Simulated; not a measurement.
# Mg3Sb2 (P-3m1): further runs

One crystal, Mg3Sb2, is run at these levels: LDA, PBE; tasks: relaxation of cell and atoms.

Everything below comes from runs of the program. Logs are shortened: lines on timing, memory, paths and dates and some standing lists are left out, and cuts for length are marked.

**1. Starting point**

The structure is trigonal, space group P-3m1 (No. 164). The conventional cell has a = 4.582 Å, b = 4.582 Å, c = 7.244 Å, α = 90.00°, β = 90.00°, γ = 120.00°. Around Sb (site symmetry 3m) lie 7 Mg at 2.82 to 3.15 Å. Mg (site symmetry -3m) is surrounded by 6 Sb at 3.15 Å. Around Mg (site symmetry 3m) lie 4 Sb at 2.82 to 2.86 Å.

**2. Relaxation of cell and atoms, LDA**

input.yaml

```yaml
crystal:
  lattice:
    - [4.582, 0.0, 0.0]
    - [-2.291, 3.9681284001, 0.0]
    - [0.0, 0.0, 7.244]
  atoms:
    - { symbol: Sb, position: [0.6666666667, 0.3333333333, 0.765] }
    - { symbol: Sb, position: [0.3333333333, 0.6666666667, 0.235] }
    - { symbol: Mg, position: [0.0, 0.0, 0.0] }
    - { symbol: Mg, position: [0.6666666667, 0.3333333333, 0.37] }
    - { symbol: Mg, position: [0.3333333333, 0.6666666667, 0.63] }
hamiltonian:
  xc: lda
  pseudopotentials: { kind: paw }
kpoints:
  mp_grid: { grid: [7, 7, 4] }
scf:
  occupations: { method: fermi_dirac, width: 0.05 }
output:
  forces: true
  stress: true
  eigenvalues: true
relax:
  f_tol: 0.01
  max_steps: 40
  cell: { stress_tol: 0.05 }
```

Potentials or basis: built-in PAW.

Run with:

```console
$ dft run input.yaml --threads 2 --pin off --max-ram 5632MiB --backend cpu --events-out ev --progress --plain --runs-dir out
```

Log:

```text
Warning: RAYON_NUM_THREADS=2 ignored (pool sized by the plan → 2); use --threads N
Engine: dft, aarch64-unknown-linux-gnu
Pseudopotentials: kind: paw
Pseudopotential: Sb, paw, valence charge 15, recommended cutoff 420 eV (normal), Sb.paw
Pseudopotential: Mg, paw, valence charge 10, recommended cutoff 420 eV (normal), Mg.paw
Functional definition: SPW92
  exchange = slater_x
  correlation = pw_c
Crystal: 5 atoms, lattice volume = 131.710 Å³
Basis set: ecut = 420 eV, 2599 PW (Γ)
Bands: 36, of which v1, the nominal top of the filled ones, is band 30 counted from 1 (29 counted from 0)
Symmetry: 12 space group operations
Space group: P-3m1 (ITA 164), of the structure as read, at distance tolerance 5.1e-5 Å
k-points: 28 of 196
Non-local potential: Sb, projectors of the file, l = 0: 2, l = 1: 2, l = 2: 2, l = 3: 2
Non-local potential: Mg, projectors of the file, l = 0: 3, l = 1: 2, l = 2: 1
PAW form: soft (Blöchl's): semilocal exchange-correlation on the pseudo side does not see the compensation charge
PAW frozen core: Sb, regenerated for the run's functional, and the local potential with it (the file was generated under x = pbe(κ = 0.804, μ = 0.2195149727645171), c = pbe(β = 0.06672455060314922))
PAW frozen core: Mg, regenerated for the run's functional, and the local potential with it (the file was generated under x = pbe(κ = 0.804, μ = 0.2195149727645171), c = pbe(β = 0.06672455060314922))
PAW one-centre angular grid: Sb, 590 points (default); XC on 64 Gauss nodes
PAW one-centre angular grid: Mg, 110 points (default); XC on 64 Gauss nodes
Initial density: superposition of atomic densities (neutral atoms: chi_scale 0, normalization atom), corrected by the library's trained network
Initial wavefunctions: pseudopotential atomic-orbital guess
Functional: x = slater, c = lda
SCF iter   1: F=—  HF=-18378.416037 eV  |F-HF|=—  |Δ(HF+E_count)|=         —  Δρ=6.83e-3  dr2=2.64e-2  ethr=1.77e-3  ⟨swp⟩=8.3  Hψ=4493  notcnv=0  defer=1
preconditioner: auto → Resta (q_TF=auto, 2.393 Å⁻¹)  ε∞=4.3  [insulator: Δε(μ)=0.289 eV  Ē_g=7.169 eV  σ=0.050 eV  W_gap=0.86  n_scr=34 (ndim 8)  ℏωp=12.9 eV  f_vac=0.023  D(μ)=0.06/eV (n_scr^D=0)  ε∞_Penn≈4.3]
SCF iter   2: F=—  HF=-18378.402178 eV  |F-HF|=—  |Δ(HF+E_count)|=   1.39e-2  Δρ=2.95e-3  dr2=5.82e-3  ethr=4.40e-5  ⟨swp⟩=2.0  Hψ=2211  notcnv=0  defer=28
SCF iter   3: F=—  HF=-18378.400889 eV  |F-HF|=—  |Δ(HF+E_count)|=   1.29e-3  Δρ=7.33e-4  dr2=6.36e-4  ethr=9.70e-6  ⟨swp⟩=3.0  Hψ=2012  notcnv=0  defer=28
SCF iter   4: F=—  HF=-18378.400844 eV  |F-HF|=—  |Δ(HF+E_count)|=   4.56e-5  Δρ=1.24e-4  dr2=4.68e-5  ethr=1.06e-6  ⟨swp⟩=2.0  Hψ=1056  notcnv=0  defer=28
SCF iter   5: F=—  HF=-18378.400834 eV  |F-HF|=—  |Δ(HF+E_count)|=   9.18e-6  Δρ=4.46e-5  dr2=2.25e-6  ethr=7.79e-8  ⟨swp⟩=2.0  Hψ=1450  notcnv=0  defer=28
SCF iter   6: F=—  HF=-18378.400834 eV  |F-HF|=—  |Δ(HF+E_count)|=   7.12e-8  Δρ=9.10e-6  dr2=1.17e-7  ethr=3.75e-9  ⟨swp⟩=2.0  Hψ=1482  notcnv=0  defer=28
SCF iter   7: F=-18378.400834 eV  HF=-18378.400834 eV  |F-HF|=4.21e-9  |Δ(HF+E_count)|=   8.16e-9  Δρ=2.90e-6  dr2=1.93e-8  ethr=1.67e-10  ⟨swp⟩=8.8  Hψ=4285  notcnv=0
SCF 1 converged in 7 iterations: F = -18378.400834 eV  dr2 = 1.93e-8
relax step   1: F+E_penalty+E_count = -18378.40083442 eV  Δ(F+E_penalty+E_count) = +0.000e0 eV  max|allowed force component| = 3.466e-1 eV/Å  Δτ_max = 0.0000 Å  P = -1.972 GPa  Ω = 131.710 Å³  (7 SCF iters, dr2 threshold 1.00e-7 eV, accepted)
Crystal: 5 atoms, lattice volume = 123.476 Å³
Basis set: ecut = 420 eV, 2417 PW (Γ)
Initial density: handed on by an earlier stage of this run
Initial wavefunctions: those handed on with the density
iter 1 solved again at ethr=3.54e-5 eV; its pass at ethr=3.10e-3 eV (dr2=2.12e-2 eV) is discarded
SCF iter   1: F=—  HF=-18378.472940 eV  |F-HF|=—  |Δ(HF+E_count)|=         —  Δρ=4.59e-3  dr2=2.20e-2  ethr=3.54e-5  ⟨swp⟩=2.1  Hψ=5757  notcnv=0
preconditioner: auto → Resta (q_TF=auto, 2.419 Å⁻¹)  ε∞=4.3  [insulator: Δε(μ)=0.217 eV  Ē_g=7.358 eV  σ=0.050 eV  W_gap=0.62  n_scr=34 (ndim 8)  ℏωp=13.4 eV  f_vac=0.019  D(μ)=0.22/eV (n_scr^D=0)  ε∞_Penn≈4.3]
SCF iter   2: F=—  HF=-18378.466122 eV  |F-HF|=—  |Δ(HF+E_count)|=   6.82e-3  Δρ=2.33e-3  dr2=5.49e-3  ethr=3.54e-5  ⟨swp⟩=2.1  Hψ=1543  notcnv=0
SCF iter   3: F=—  HF=-18378.464607 eV  |F-HF|=—  |Δ(HF+E_count)|=   1.51e-3  Δρ=3.94e-4  dr2=1.34e-4  ethr=9.15e-6  ⟨swp⟩=2.0  Hψ=1561  notcnv=0
[... 24 lines left out ...]
relax step   4: F+E_penalty+E_count = -18378.47712282 eV  Δ(F+E_penalty+E_count) = -1.449e-4 eV  max|allowed force component| = 3.584e-3 eV/Å  Δτ_max = 0.0028 Å  P = -0.012 GPa  Ω = 124.702 Å³  energy of the carried Pulay correction = +7.489e-4 eV  (4 SCF iters, dr2 threshold 2.78e-8 eV, accepted)
Initial wavefunctions: pseudopotential atomic-orbital guess (no wavefunctions were taken with the density)
iter 1 solved again at ethr=2.52e-7 eV; its pass at ethr=3.10e-3 eV (dr2=1.51e-4 eV) is discarded
SCF iter   1: F=—  HF=-18378.476347 eV  |F-HF|=—  |Δ(HF+E_count)|=         —  Δρ=3.94e-5  dr2=2.74e-7  ethr=2.52e-7  ⟨swp⟩=3.4  Hψ=7217  notcnv=0
preconditioner: auto → Resta (q_TF=auto, 2.415 Å⁻¹)  ε∞=4.3  [insulator: Δε(μ)=0.202 eV  Ē_g=7.352 eV  σ=0.050 eV  W_gap=0.68  n_scr=34 (ndim 8)  ℏωp=13.3 eV  f_vac=0.020  D(μ)=0.11/eV (n_scr^D=0)  ε∞_Penn≈4.3]
SCF iter   2: F=—  HF=-18378.476347 eV  |F-HF|=—  |Δ(HF+E_count)|=   6.45e-7  Δρ=1.94e-5  dr2=6.01e-8  ethr=4.57e-10  ⟨swp⟩=2.3  Hψ=1691  notcnv=0
SCF iter   3: F=—  HF=-18378.476347 eV  |F-HF|=—  |Δ(HF+E_count)|=   4.41e-8  Δρ=1.77e-6  dr2=2.51e-9  ethr=1.00e-10  ⟨swp⟩=2.4  Hψ=1388  notcnv=0
SCF iter   4: F=—  HF=-18378.476347 eV  |F-HF|=—  |Δ(HF+E_count)|=  6.26e-10  Δρ=3.69e-7  dr2=2.83e-10  ethr=4.19e-12  ⟨swp⟩=2.0  Hψ=1512  notcnv=0
SCF iter   5: F=-18378.476347 eV  HF=-18378.476347 eV  |F-HF|=7.28e-12  |Δ(HF+E_count)|=  7.28e-12  Δρ=1.13e-7  dr2=2.48e-11  ethr=1.00e-12  ⟨swp⟩=6.2  Hψ=4278  notcnv=0
SCF 5 converged in 5 iterations: F = -18378.476347 eV  dr2 = 2.48e-11
relax step   5: F+E_penalty+E_count = -18378.47634685 eV  Δ(F+E_penalty+E_count) = +7.760e-4 eV  max|allowed force component| = 3.586e-3 eV/Å  Δτ_max = 0.0000 Å  P = -0.011 GPa  Ω = 124.702 Å³  stress off target by 1.23e-2 GPa  SCF on the basis re-selected at this cell (its energy is not comparable with the rows above)  (5 SCF iters)
basis re-selected at this cell: Δ(F+E_penalty+E_count) = +7.760e-4 eV, ΔP = +0.001 GPa vs the last step (what re-selecting the basis moved, of the pressure what is left beyond the Pulay correction that the steps carried, after the strain that the cell walked since its last selection, with what the two solves' SCF thresholds leave and, on support functions, any second-order correction that the steps lacked; it is no measure of the basis error at this ecutwfc). The dense FFT grid was sized anew with the basis: this SCF ran on 32×32×48 points, the steps before it on 32×32×50, so part of this shift can come from that change (see relax.cell in the input reference). This SCF's stress stands 1.23e-2 GPa from its target on what of the cell is left free (relax.cell.stress_tol is 5.00e-2 GPa) and its largest allowed force component is 3.59e-3 eV/Å (relax.f_tol is 1.00e-2 eV/Å): within both
SCF converged after 5 iterations
Free energy (F): -18378.476347 eV
Harris-Foulkes:  -18378.476347 eV  (|F-HF|=7.28e-12)
Internal energy: -18378.475282 eV  (E = F + TS)
E sigma→0 (E₀):  -18378.475814 eV
Entropy (-TS):   -0.001065 eV (-0.213 meV/atom)
Fermi energy:    7.713529 eV
--- Per-component energies (eV) ---
  E_band       = -1407.091342
  E_kinetic    = 649.202310
  E_local      = -8181.088173  (includes V_loc(G=0)·N_el)
  E_nonlocal   = 1024.149539
  E_hartree    = 3246.892665
  E_xc         = -363.577968
  E_vxc        = -308.966222  (∫ρ·V_xc dr)
  E_paw        = -9670.974400  (= ΣΔE_a)
  E_vpaw       = -1084.174121  (= ΣTr[D̂ρ^β])
  E_aug_tail   = -0.000001  (compensation charges beyond the density's cutoff)
  E_ewald      = -5084.648339
  E_core_change = 1.569085  (= ΣΔE_core)
  E_smearing   = -0.001065  (= −TS)
  E_closure    = 0.000000  (closes the sum)
  Σ components = -18378.476347   (vs F -18378.476347, Δ=0.00e0)
--- Forces (eV/Å), atoms counted from 1 ---
  atom   1  Sb    -0.00000000     0.00000000    -0.00154094
  atom   2  Sb     0.00000000    -0.00000000     0.00154094
  atom   3  Mg    -0.00000000     0.00000000     0.00000000
  atom   4  Mg     0.00000000    -0.00000000    -0.00358600
  atom   5  Mg     0.00000000     0.00000000     0.00358600
  max |Σ_I F_I| component: 1.16e-17 eV/Å
--- Stress (GPa, compression-positive) ---
       -0.012295       0.000000      -0.000000
       -0.000000      -0.012295      -0.000000
       -0.000000      -0.000000      -0.009892
  P = ⅓ Tr σ = -0.0115 GPa (-0.115 kbar)
--- Band table (eV; the first three rows and the last of 28) ---
  k-point 0: bands = ["-68.5225", "-67.9229", "-67.9215", "-35.9507", "-35.9441", "-35.9441", "-35.3538", "-35.3538", "-35.3513", "-35.3472", "-35.3472", "-35.3445", "-20.5589", "-20.5589", "-20.5589", "-20.5589", "-20.5512", "-20.5509", "-20.5362", "-20.5362", "-20.5321", "-20.5321", "-2.9836", "-1.6357", "2.5118", "6.4895", "6.4895", "7.2277", "7.2277", "7.6640", "8.8506", "8.8794", "10.7296", "10.7296", "11.5364", "11.7932"]
  k-point 1: bands = ["-68.5225", "-67.9229", "-67.9215", "-35.9507", "-35.9441", "-35.9441", "-35.3538", "-35.3538", "-35.3513", "-35.3472", "-35.3472", "-35.3445", "-20.5593", "-20.5593", "-20.5585", "-20.5585", "-20.5512", "-20.5509", "-20.5362", "-20.5362", "-20.5321", "-20.5321", "-2.8483", "-1.9086", "3.0939", "6.2686", "6.5904", "6.5904", "7.1163", "7.1163", "9.0484", "9.6481", "10.4923", "10.4923", "11.5077", "11.5333"]
  k-point 2: bands = ["-68.5225", "-67.9229", "-67.9215", "-35.9507", "-35.9441", "-35.9441", "-35.3538", "-35.3538", "-35.3513", "-35.3472", "-35.3472", "-35.3445", "-20.5595", "-20.5595", "-20.5583", "-20.5583", "-20.5512", "-20.5509", "-20.5362", "-20.5362", "-20.5321", "-20.5321", "-2.5664", "-2.3111", "4.4863", "4.5049", "6.8386", "6.8386", "6.8553", "6.8553", "9.4293", "9.5734", "10.3722", "10.3722", "11.2198", "11.2198"]
  k-point 27: bands = ["-68.5225", "-67.9223", "-67.9220", "-35.9507", "-35.9443", "-35.9442", "-35.3550", "-35.3543", "-35.3537", "-35.3464", "-35.3447", "-35.3444", "-20.5600", "-20.5592", "-20.5588", "-20.5575", "-20.5496", "-20.5493", "-20.5350", "-20.5337", "-20.5331", "-20.5317", "-1.5102", "-1.4581", "3.0360", "3.1080", "3.8199", "4.3754", "6.5194", "6.5654", "9.3562", "9.4712", "10.3831", "10.4614", "11.9767", "12.2532"]
--- Relaxed structure (4 steps of the walk, 4 accepted, 1 SCFs on fresh bases) ---
  F+E_penalty+E_count = -18378.47634685 eV   max|allowed force component| = 3.586e-3 eV/Å   (the final SCF, on the basis selected at the relaxed cell)
  cell:  # Å, volume = 124.7023 Å³
    - [4.501081739177328, 2.7750819040608733e-33, -2.1451280661790463e-17]
    - [-2.250540869588664, 3.8980511306378096, 1.0725640330895232e-17]
    - [-3.3913809933391356e-17, -6.580977732361101e-33, 7.1073858304248825]
  atoms:
    - { symbol: Sb, position: [0.6666666666666667, 0.3333333333333333, 0.7755569384588198] }
    - { symbol: Sb, position: [0.3333333333333333, 0.6666666666666666, 0.22444306154118032] }
    - { symbol: Mg, position: [-9.917906826093123e-35, -6.875787473172423e-35, -1.1973519298569903e-20] }
    - { symbol: Mg, position: [0.6666666666666667, 0.3333333333333333, 0.3676060207586135] }
    - { symbol: Mg, position: [0.3333333333333333, 0.6666666666666666, 0.6323939792413865] }
```

Run time: 22 s. Hardware: 2 threads of Arm Neoverse V1, shared host; peak memory 0.43 GiB.

Results:

```yaml
Free_energy: -18378.4763 eV
Relaxed_volume: 24.94 Å³/atom
Relaxed_cell: a = 4.501 Å, b = 4.501 Å, c = 7.107 Å, α = 90.00°, β = 90.00°, γ = 120.00°
Space_group_after_relaxing_to_0.05_Å: P-3m1 (No. 164)
Energy_gained_by_relaxing: 15.1 meV/atom
Ionic_steps: 5
Pressure_after_relaxing: 0.0 GPa
Largest_force_after_relaxing: 0.004 eV/Å
Band_gap_on_the_k_mesh: 0.20 eV, indirect (least direct gap 1.19 eV)
```

Forces on the atoms (eV/Å):
```
Sb   0.000  0.000 -0.002
Sb   0.000  0.000  0.002
Mg   0.000  0.000  0.000
Mg   0.000  0.000 -0.004
Mg   0.000  0.000  0.004
```

The path:
```csv
step,energy change (eV),largest force (eV/Å),volume (Å³)
1,0.0000,0.3466,131.71
2,-0.0638,0.2644,123.48
3,-0.0761,0.0139,124.91
4,-0.0763,0.0036,124.70
5,-0.0755,0.0036,124.70
```

Final structure:
```
CELL_PARAMETERS angstrom
4.50108 0.00000 0.00000
-2.25054 3.89805 0.00000
0.00000 0.00000 7.10739
ATOMIC_POSITIONS crystal
Sb 0.66667 0.33333 0.77556
Sb 0.33333 0.66667 0.22444
Mg 0.00000 0.00000 0.00000
Mg 0.66667 0.33333 0.36761
Mg 0.33333 0.66667 0.63239
```

Levels at points of the mesh, in eV from the valence-band top:
```
            k point  band 28  band 29  band 30  band 31  band 32  band 33
 (0.00, 0.00, 0.00)    -0.44    -0.44     0.00     1.19     1.22     3.07
(0.00, 0.00, -0.50)    -0.83    -0.81    -0.81     1.77     1.91     2.71
```

Caveat: odd divisions of the mesh miss points on the zone boundary, where band edges often lie, so the gap on the mesh can be too wide; the plane-wave basis is chosen anew once the cell has moved, so the energies of steps on either side of that aren't comparable; spin-orbit coupling is left out, which moves the levels of the heavy elements; the PAW data sets come from PBE, with cores solved anew for the run's functional, which leaves a small shift of forces and pressure. Expect the measured gap to be larger: semilocal functionals such as LDA lack the derivative discontinuity.

**3. Relaxation of cell and atoms, PBE**

input.yaml, as its differences from that of step 2:

```diff
@@ -12,3 +12,3 @@
 hamiltonian:
-  xc: lda
+  xc: pbe
   pseudopotentials: { kind: paw }
```

Potentials or basis: built-in PAW.

Run with:

```console
$ dft run input.yaml --threads 2 --pin off --max-ram 5632MiB --backend cpu --events-out ev --progress --plain --runs-dir out
```

It took 23 s on 2 threads of Arm Neoverse V1, shared host; peak memory 0.45 GiB.

It converged, with:

| Quantity | Value |
| --- | --- |
| Free energy | -18742.2739 eV |
| Relaxed volume | 26.60 Å³/atom |
| Relaxed cell | a = 4.597 Å, b = 4.597 Å, c = 7.266 Å, α = 90.00°, β = 90.00°, γ = 120.00° |
| Space group after relaxing (to 0.05 Å) | P-3m1 (No. 164) |
| Energy gained by relaxing | 7.5 meV/atom |
| Ionic steps | 5 |
| Pressure after relaxing | 0.0 GPa |
| Band gap on the k mesh | 0.21 eV, indirect (least direct gap 1.01 eV) |

The path:
| step | energy change (eV) | largest force (eV/Å) | volume (Å³) |
| --- | --- | --- | --- |
| 1 | 0.0000 | 0.4784 | 131.71 |
| 2 | -0.0113 | 0.3655 | 133.58 |
| 3 | -0.0370 | 0.0290 | 133.13 |
| 4 | -0.0372 | 0.0018 | 133.00 |
| 5 | -0.0373 | 0.0018 | 133.00 |

Final structure:
```
CELL_PARAMETERS angstrom
4.59720 0.00000 0.00000
-2.29860 3.98129 0.00000
0.00000 0.00000 7.26646
ATOMIC_POSITIONS crystal
Sb 0.66667 0.33333 0.77435
Sb 0.33333 0.66667 0.22565
Mg 0.00000 0.00000 0.00000
Mg 0.66667 0.33333 0.36755
Mg 0.33333 0.66667 0.63245
```

Levels at points of the mesh, in eV from the valence-band top:
```
            k point  band 28  band 29  band 30  band 31  band 32  band 33
 (0.00, 0.00, 0.00)    -0.40    -0.40     0.00     1.01     1.18     3.04
(0.00, 0.00, -0.50)    -0.78    -0.73    -0.73     1.74     1.79     2.70
```

Caveat: odd divisions of the mesh miss points on the zone boundary, where band edges often lie, so the gap on the mesh can be too wide; the plane-wave basis is chosen anew once the cell has moved, so the energies of steps on either side of that aren't comparable; spin-orbit coupling is left out, which moves the levels of the heavy elements. Zero-point motion and thermal expansion aren't in these numbers.
